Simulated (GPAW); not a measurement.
# PbS (Galena) (Fm-3m) in GPAW: notebook, part 2 of 2

GPAW 26.7.0. The steps go on from the part before.

## (4) Dielectric tensor, LDA

Input file run.py:

```python
import numpy as np
from ase.dft.bandgap import bandgap
from ase.io import read, write
from gpaw import GPAW, PW
from gpaw.response.df import DielectricFunction

atoms = read('PbS.xyz')

calc = GPAW(mode=PW(400),
            xc='LDA',
            kpts={'size': (6, 6, 6), 'gamma': True},
            occupations={'name': 'fermi-dirac', 'width': 0.001},
            setups={'S': 'v3'},
            nbands=-9,
            convergence={'density': 1e-06},
            maxiter=150,
            txt='gpaw.txt')
atoms.calc = calc
energy = atoms.get_potential_energy()
calc.write('gs.gpw')
write('result.traj', atoms)
print(f'Energy: {energy:.6f} eV')
print('Fermi level:', round(calc.get_fermi_level(), 4), 'eV')
print(f'Gap: {bandgap(calc)[0]:.4f} eV, direct: {bandgap(calc, direct=True)[0]:.4f} eV')

for size in [(14, 14, 14), (20, 20, 20)]:
    name = 'x'.join(str(n) for n in size)
    dense = calc.fixed_density(kpts={'size': size, 'gamma': True},
                               nbands=40, convergence={'bands': 34},
                               update_fermi_level=True, txt=f'dense-{name}.txt')
    dense.write(f'{name}.gpw', mode='all')
    df = DielectricFunction(f'{name}.gpw', frequencies=np.array([0.0]), hilbert=False, eta=0.001,
                            ecut=100, nbands=34, intraband=False, txt=f'df-{name}.txt')
    for xc in ['RPA', 'Bootstrap', 'LR0.1']:
        for direction in ['x', 'y', 'z', [0, 1, 1], [1, 0, 1], [1, 1, 0]]:
            e0, e = df.get_macroscopic_dielectric_constant(xc=xc, direction=direction)
            print(f'{name} {xc} {direction}: {e0:.4f} without, {e:.4f} with local fields')
```

Input file PbS.xyz:

```xyz
2
Lattice="0.0000000000 2.9657500000 2.9657500000 2.9657500000 0.0000000000 2.9657500000 2.9657500000 2.9657500000 0.0000000000" Properties=species:S:1:pos:R:3 pbc="T T T"
Pb     0.0000000000      0.0000000000      0.0000000000
S      2.9657500000      2.9657500000      2.9657500000
```

Potentials or basis: the program's PAW data sets (release 1.2.1) made for this functional, newer versions, pw.

The run is started by

```console
$ OMP_NUM_THREADS=1 python run.py
```

gpaw.txt:

```text
__  _  _
 | _ |_)|_||  |
 |__||  | ||/\| - 26.7.0

Input parameters:
  mode=PW(ecut=400.0),
  convergence={'density': 1e-06},
  kpts=MonkhorstPack(size=(6, 6, 6), gamma=True),
  maxiter=150,
  nbands=-9,
  occupations=Occupations(name='fermi-dirac', width=0.001),
  setups={'S': 'v3'},
  xc=XC(name='LDA')

Diagonalizing LCAO Hamiltonian
Converting LCAO to pw mode

                S

       Pb

Atoms  # Å, Bohr magnetons
|   | symbol |        x |        y |        z |    initial magnetic moments |
|---|--------|----------|----------|----------|-----------------------------|
| 0 |     Pb | 0.000000 | 0.000000 | 0.000000 | ( 0.0000,  0.0000,  0.0000) |
| 1 |      S | 2.965750 | 2.965750 | 2.965750 | ( 0.0000,  0.0000,  0.0000) |

Unit cell  # Å
| periodic |        x |        y |        z |  lengths |    angles |
|----------|----------|----------|----------|----------|-----------|
|      yes | 0.000000 | 2.965750 | 2.965750 | 4.194204 | 60.000000 |
|      yes | 2.965750 | 0.000000 | 2.965750 | 4.194204 | 60.000000 |
|      yes | 2.965750 | 2.965750 | 0.000000 | 4.194204 | 60.000000 |

Number of symmetries: 48
Symmetry operations  # r_c * U_cc + t_c -> r_c
|    | kind |            matrix            |
|----|------|------------------------------|
|  0 |  σ   |  1, 0, 0,  1, 0,-1,  1,-1, 0 |
|  1 |  C2  |  1, 0, 0,  1,-1, 0,  1, 0,-1 |
|  2 |  E   |  1, 0, 0,  0, 1, 0,  0, 0, 1 |
|  3 |  σ   |  1, 0, 0,  0, 0, 1,  0, 1, 0 |
|  4 |  C4  |  1, 0,-1,  1, 0, 0,  1,-1, 0 |
|  5 |  S6  |  1, 0,-1,  1,-1, 0,  1, 0, 0 |
|  6 |  σ   |  1, 0,-1,  0, 1,-1,  0, 0,-1 |
|  7 |  C3  |  1, 0,-1,  0, 0,-1,  0, 1,-1 |
|  8 |  S6  |  1,-1, 0,  1, 0, 0,  1, 0,-1 |
|  9 |  C4  |  1,-1, 0,  1, 0,-1,  1, 0, 0 |
| 10 |  C3  |  1,-1, 0,  0,-1, 1,  0,-1, 0 |
| 11 |  σ   |  1,-1, 0,  0,-1, 0,  0,-1, 1 |
| 12 |  σ   |  0, 1, 0,  1, 0, 0,  0, 0, 1 |
| 13 |  C4  |  0, 1, 0,  0, 1,-1, -1, 1, 0 |
| 14 |  C3  |  0, 1, 0,  0, 0, 1,  1, 0, 0 |
| 15 |  S6  |  0, 1, 0, -1, 1, 0,  0, 1,-1 |
| 16 |  C2  |  0, 1,-1,  1, 0,-1,  0, 0,-1 |
| 17 |  σ   |  0, 1,-1,  0, 1, 0, -1, 1, 0 |
| 18 |  S4  |  0, 1,-1,  0, 0,-1,  1, 0,-1 |
| 19 |  C4  |  0, 1,-1, -1, 1, 0,  0, 1, 0 |
| 20 |  C3  |  0, 0, 1,  1, 0, 0,  0, 1, 0 |
| 21 |  σ   |  0, 0, 1,  0, 1, 0,  1, 0, 0 |
| 22 |  S6  |  0, 0, 1,  0,-1, 1, -1, 0, 1 |
| 23 |  C4  |  0, 0, 1, -1, 0, 1,  0,-1, 1 |
| 24 |  S4  |  0, 0,-1,  1, 0,-1,  0, 1,-1 |
| 25 |  C3  |  0, 0,-1,  0, 1,-1,  1, 0,-1 |
| 26 |  C2  |  0, 0,-1,  0,-1, 0, -1, 0, 0 |
| 27 |  S6  |  0, 0,-1, -1, 0, 0,  0,-1, 0 |
| 28 |  S4  |  0,-1, 1,  1,-1, 0,  0,-1, 0 |
| 29 |  C4  |  0,-1, 1,  0, 0, 1, -1, 0, 1 |
| 30 |  C2  |  0,-1, 1,  0,-1, 0,  1,-1, 0 |
| 31 |  σ   |  0,-1, 1, -1, 0, 1,  0, 0, 1 |
| 32 |  C3  |  0,-1, 0,  1,-1, 0,  0,-1, 1 |
[... 86 lines left out ...]
    valence: 6
    core:    10
    charge:  0.0  # [|e|]
    compensation charges:
      type: gauss
      rc: 0.26  # [Å]
      lmax: 2
    cutoffs:
      filter: 2.13  # [Å]
      core: 1.67  # [Å]
    projectors
    | kind |    occ | energy [eV] | rcut [Å] |
    |------|--------|-------------|----------|
    |   3s |  2.000 |     -17.281 |    1.217 |
    |   3p |  4.000 |      -7.107 |    0.953 |
    |    s |        |       9.931 |    1.217 |
    |    p |        |      20.105 |    0.953 |
    |    d |        |       0.000 |    0.847 |

    Using partial waves for S as LCAO basis

Reference energy: -577796.420962  # eV

eigensolver:
  PPCG
  Converge bands: occupied
  niter=2

density mixing:
  MSR1-Mixer
  Pratt-step length: 0.05
  Maximum mixing coefficient: 0.75
  Old densities: 10
  SVD Regularization: 0.005
  Good broyden scale: 1.0
  Trust region scale: 1.0
  Backstep threshold: 4.0
  History deletion threshold: 6.0
  Fourier metric: weight=20.0, sigma=0.015

occupation numbers:
  Fermi-Dirac:
    width: 0.0010  # eV

poisson solver:
  ecut: 3200.0  # eV

xc functional:
  name: None

convergence criteria:
- Maximum integral of absolute [dens]ity change: 1e-06 electrons / valence electron
- Maximum [total energy] change in last 3 cyles: 0.0005 eV / valence electron
- Maximum integral of absolute [eigenst]ate change: 4e-08 eV^2 / valence electron
maximum number of iterations: 150

SCF iterations
|iter     | |      energy | eigst |  dens |
|---------|-|-------------|-------|-------|
|iter:   1| |  -10.529557 | -0.24 |       |
|iter:   2| |  -10.430525 | -1.94 | -1.18 |
|iter:   3| |  -10.124368 | -1.78 | -1.23 |
|iter:   4| |  -10.121467 | -3.87 | -1.83 |
|iter:   5| |  -10.120888c| -4.60 | -2.20 |
|iter:   6| |  -10.120891c| -5.93 | -3.28 |
|iter:   7| |  -10.120891c| -7.00 | -3.77 |
|iter:   8| |  -10.120891c| -7.45c| -4.58 |
|iter:   9| |  -10.120891c| -7.87c| -5.28 |
|iter:  10| |  -10.120891c| -8.33c| -5.98 |
|iter:  11| |  -10.120891c| -8.59c| -6.32c|

Converged in 11 steps
Energy contributions relative to reference atoms: (reference = -577796.420962)

Energy contributions:
  Kinetic:          14.612031
  Coulomb:         -15.400129
  Zero:              0.025873
  External:          0.000000
  Xc:               -9.358666
  Entropy:          -0.000000
  Spinorbit:         0.000000
  ----------------------------
  Free energy:     -10.120891
  Extrapolated:    -10.120891

dipole moment: (-25.170977, -25.170977, -25.170977)  # |e|*Ang

Fermi level: 5.981
Eigenvalues  # (at kpt = [0.000, 0.000, 0.000])
| band index |      eig [eV] | occ [0-2] |
|------------|---------------|-----------|
|          0 |       -10.821 |     2.000 |
|        ... |               |           |
|          2 |       -10.821 |     2.000 |
|          3 |       -10.821 |     2.000 |
|          4 |       -10.821 |     2.000 |
|          5 |        -7.678 |     2.000 |
|          6 |        -0.186 |     2.000 |
|          7 |         3.732 |     2.000 |
[... 9 lines left out ...]
|         17 |        14.926 |     0.000 |
|         18 |        14.926 |     0.000 |

Gap: 0.190 eV
Transition (v -> c):
  (s=0, k=15, n=9, [0.50, 0.50, 0.50]) -> (s=0, k=15, n=10, [0.50, 0.50, 0.50])
No difference between direct/indirect transitions
# Writing to gs.gpw (mode='')
```

stdout:

```text
Energy: -10.120891 eV
Fermi level: 5.9813 eV
Gap: 0.1896 eV, direct: 0.1896 eV
14x14x14 RPA x: 29.1232 without, 27.4287 with local fields
14x14x14 RPA y: 29.1232 without, 27.4287 with local fields
14x14x14 RPA z: 29.1232 without, 27.4287 with local fields
[... 23 lines left out ...]
20x20x20 Bootstrap z: 23.6743 without, 22.9412 with local fields
20x20x20 Bootstrap [0, 1, 1]: 23.6743 without, 22.9412 with local fields
20x20x20 Bootstrap [1, 0, 1]: 23.6743 without, 22.9412 with local fields
20x20x20 Bootstrap [1, 1, 0]: 23.6743 without, 22.9412 with local fields
20x20x20 LR0.1 x: 23.6743 without, 26.3022 with local fields
20x20x20 LR0.1 y: 23.6743 without, 26.3022 with local fields
20x20x20 LR0.1 z: 23.6743 without, 26.3022 with local fields
20x20x20 LR0.1 [0, 1, 1]: 23.6743 without, 26.3022 with local fields
20x20x20 LR0.1 [1, 0, 1]: 23.6743 without, 26.3022 with local fields
20x20x20 LR0.1 [1, 1, 0]: 23.6743 without, 26.3022 with local fields
```

What came out:

```
Free energy                             : -10.1209 eV
Band gap on the k mesh                  : 0.19 eV, direct
Electronic dielectric tensor (diagonal) : 22.05
```

Electronic dielectric tensor:
```
22.05  0.00  0.00
 0.00 22.05  0.00
 0.00  0.00 22.05
```

Caveat: the dielectric constant isn't converged in the k mesh; the gap is small at this level, which inflates the dielectric constant; the long-wavelength limit can be off by a per cent or two; spin-orbit coupling is left out, which as a rule narrows the gap of such compounds by several tenths of an eV.

## (5) Optical spectrum, LDA

Input file run.py:

```python
from ase.dft.bandgap import bandgap
from ase.io import read, write
from gpaw import GPAW, PW
from gpaw.response.df import DielectricFunction

atoms = read('PbS.xyz')

calc = GPAW(mode=PW(400),
            xc='LDA',
            kpts={'size': (6, 6, 6), 'gamma': True},
            occupations={'name': 'fermi-dirac', 'width': 0.001},
            setups={'S': 'v3'},
            nbands=-9,
            convergence={'density': 1e-06},
            maxiter=150,
            txt='gpaw.txt')
atoms.calc = calc
energy = atoms.get_potential_energy()
calc.write('gs.gpw')
write('result.traj', atoms)
print(f'Energy: {energy:.6f} eV')
print('Fermi level:', round(calc.get_fermi_level(), 4), 'eV')
print(f'Gap: {bandgap(calc)[0]:.4f} eV, direct: {bandgap(calc, direct=True)[0]:.4f} eV')

dense = calc.fixed_density(kpts={'size': (20, 20, 20), 'gamma': True},
                           nbands=32, convergence={'bands': 26},
                           update_fermi_level=True, txt='dense.txt')
dense.write('dense.gpw', mode='all')

df = DielectricFunction('dense.gpw', frequencies={'type': 'nonlinear', 'domega0': 0.05, 'omega2': 10},
                        eta=0.1, ecut=50, nbands=26, intraband=False, txt='df.txt')
for direction in ['x']:
    df.get_dielectric_function(xc='LR0.2', direction=direction, filename=f'df_{direction}.csv')
    e0, e = df.get_macroscopic_dielectric_constant(xc='LR0.2', direction=direction)
    print(f'{direction}: static eps {e0:.4f} without, {e:.4f} with local fields')
```

PbS.xyz is that of step 4.

Potentials or basis: the program's PAW data sets (release 1.2.1) made for this functional, newer versions, pw.

The run is started by

```console
$ OMP_NUM_THREADS=1 python run.py
```

gpaw.txt:

```text
__  _  _
 | _ |_)|_||  |
 |__||  | ||/\| - 26.7.0

Input parameters:
  mode=PW(ecut=400.0),
  convergence={'density': 1e-06},
  kpts=MonkhorstPack(size=(6, 6, 6), gamma=True),
  maxiter=150,
  nbands=-9,
  occupations=Occupations(name='fermi-dirac', width=0.001),
  setups={'S': 'v3'},
  xc=XC(name='LDA')

Diagonalizing LCAO Hamiltonian
Converting LCAO to pw mode

                S

       Pb

Atoms  # Å, Bohr magnetons
|   | symbol |        x |        y |        z |    initial magnetic moments |
|---|--------|----------|----------|----------|-----------------------------|
| 0 |     Pb | 0.000000 | 0.000000 | 0.000000 | ( 0.0000,  0.0000,  0.0000) |
| 1 |      S | 2.965750 | 2.965750 | 2.965750 | ( 0.0000,  0.0000,  0.0000) |

Unit cell  # Å
| periodic |        x |        y |        z |  lengths |    angles |
|----------|----------|----------|----------|----------|-----------|
|      yes | 0.000000 | 2.965750 | 2.965750 | 4.194204 | 60.000000 |
|      yes | 2.965750 | 0.000000 | 2.965750 | 4.194204 | 60.000000 |
|      yes | 2.965750 | 2.965750 | 0.000000 | 4.194204 | 60.000000 |

Number of symmetries: 48
Symmetry operations  # r_c * U_cc + t_c -> r_c
|    | kind |            matrix            |
|----|------|------------------------------|
|  0 |  σ   |  1, 0, 0,  1, 0,-1,  1,-1, 0 |
|  1 |  C2  |  1, 0, 0,  1,-1, 0,  1, 0,-1 |
|  2 |  E   |  1, 0, 0,  0, 1, 0,  0, 0, 1 |
|  3 |  σ   |  1, 0, 0,  0, 0, 1,  0, 1, 0 |
|  4 |  C4  |  1, 0,-1,  1, 0, 0,  1,-1, 0 |
|  5 |  S6  |  1, 0,-1,  1,-1, 0,  1, 0, 0 |
|  6 |  σ   |  1, 0,-1,  0, 1,-1,  0, 0,-1 |
[... 148 lines left out ...]
  Backstep threshold: 4.0
  History deletion threshold: 6.0
  Fourier metric: weight=20.0, sigma=0.015

occupation numbers:
  Fermi-Dirac:
    width: 0.0010  # eV

poisson solver:
  ecut: 3200.0  # eV

xc functional:
  name: None

convergence criteria:
- Maximum integral of absolute [dens]ity change: 1e-06 electrons / valence electron
- Maximum [total energy] change in last 3 cyles: 0.0005 eV / valence electron
- Maximum integral of absolute [eigenst]ate change: 4e-08 eV^2 / valence electron
maximum number of iterations: 150

SCF iterations
|iter     | |      energy | eigst |  dens |
|---------|-|-------------|-------|-------|
|iter:   1| |  -10.529557 | -0.24 |       |
|iter:   2| |  -10.430525 | -1.94 | -1.18 |
|iter:   3| |  -10.124368 | -1.78 | -1.23 |
|iter:   4| |  -10.121467 | -3.87 | -1.83 |
|iter:   5| |  -10.120888c| -4.60 | -2.20 |
|iter:   6| |  -10.120891c| -5.93 | -3.28 |
|iter:   7| |  -10.120891c| -7.00 | -3.77 |
|iter:   8| |  -10.120891c| -7.45c| -4.58 |
|iter:   9| |  -10.120891c| -7.87c| -5.28 |
|iter:  10| |  -10.120891c| -8.33c| -5.98 |
|iter:  11| |  -10.120891c| -8.59c| -6.32c|

Converged in 11 steps
Energy contributions relative to reference atoms: (reference = -577796.420962)

Energy contributions:
  Kinetic:          14.612031
  Coulomb:         -15.400129
  Zero:              0.025873
  External:          0.000000
  Xc:               -9.358666
  Entropy:          -0.000000
  Spinorbit:         0.000000
  ----------------------------
  Free energy:     -10.120891
  Extrapolated:    -10.120891

dipole moment: (-25.170977, -25.170977, -25.170977)  # |e|*Ang

Fermi level: 5.981
Eigenvalues  # (at kpt = [0.000, 0.000, 0.000])
| band index |      eig [eV] | occ [0-2] |
|------------|---------------|-----------|
|          0 |       -10.821 |     2.000 |
|        ... |               |           |
|          2 |       -10.821 |     2.000 |
|          3 |       -10.821 |     2.000 |
|          4 |       -10.821 |     2.000 |
|          5 |        -7.678 |     2.000 |
|          6 |        -0.186 |     2.000 |
|          7 |         3.732 |     2.000 |
[... 9 lines left out ...]
|         17 |        14.926 |     0.000 |
|         18 |        14.926 |     0.000 |

Gap: 0.190 eV
Transition (v -> c):
  (s=0, k=15, n=9, [0.50, 0.50, 0.50]) -> (s=0, k=15, n=10, [0.50, 0.50, 0.50])
No difference between direct/indirect transitions
# Writing to gs.gpw (mode='')
```

What came out:

```
Free energy            : -10.1209 eV
Band gap on the k mesh : 0.19 eV, direct
```

Dielectric function (mean over the directions given):
```
energy (eV)  real part  imaginary part
       0.25      25.59            4.71
       1.15      27.73           13.33
       2.18      14.48           32.55
       3.17     -13.39           17.35
       4.16      -6.21            7.21
       5.16      -4.18            3.61
       6.15      -2.25            2.53
       7.12      -1.07            2.57
       8.16      -0.28            2.03
       9.18      -0.72            1.84
      10.06      -0.60            1.53
      11.09      -0.30            1.26
      12.08      -0.18            1.17
      13.00      -0.37            1.50
      14.10      -0.27            0.56
      15.13       0.00            0.41
      16.21       0.23            0.32
      17.36       0.56            0.34
      18.58       0.70            0.63
      19.87       0.42            0.63
```

Caveat: with so narrow a direct gap the onset needs a denser k mesh; the long-wavelength limit can be off by a per cent or two; independent-particle spectra lack excitons; spin-orbit coupling is left out, which as a rule narrows the gap of such compounds by several tenths of an eV. A k mesh can miss the band edges.

## (6) Overview

| task | level | potentials or basis | cutoff (eV) | kernel | response ecut | response k mesh | response bands | valence bands | gap on the mesh (eV) |
| --- | --- | --- | --- | --- | --- | --- | --- | --- | --- |
| eps q | GLLB-SC | the program's PAW data sets (release 1.2.1) made for this functional, pw | 500 | RPA | 50 eV | 12 × 12 × 12 | 30 | - | - |
| optical spectrum by the Bethe-Salpeter equation | GLLB-SC | the program's PAW data sets (release 1.2.1) made for this functional, pw | 500 | - | 50 eV | 6 × 6 × 6 | 50 | 3 | - |
| dielectric tensor | LDA | the program's PAW data sets (release 1.2.1) made for this functional, newer versions, pw | 400 | - | 100 eV | 20 × 20 × 20 | 34 | - | 0.19 |
| optical spectrum | LDA | the program's PAW data sets (release 1.2.1) made for this functional, newer versions, pw | 400 | LR0.2 | 50 eV | 20 × 20 × 20 | 26 | - | 0.19 |

Alike in all rows: no spin polarisation; cell as given; k mesh 6 × 6 × 6; smearing fermi-dirac 0.001 eV.

Caveats: spin-orbit coupling is left out, which as a rule narrows the gap of such compounds by several tenths of an eV; the long-wavelength limit can be off by a per cent or two (some runs); a model potential gives levels but no total energy (some runs); response on these states lacks terms of the Hamiltonian (some runs); the band lists can cut through equal levels, which moves peak heights (some runs); on this mesh the treatment of q = 0 moves the result by about a tenth of an eV (some runs); the static dielectric constant lacks the antiresonant part and is too small (some runs).

Absolute energies hang on the potentials; compare differences alone.

## (7) Against experiment

Step 4. Against the measured high-frequency dielectric constant of PbS, 17.2 (300 K; a printed reference work, monograph), the calculated 22.05 is off by +28.2 %.
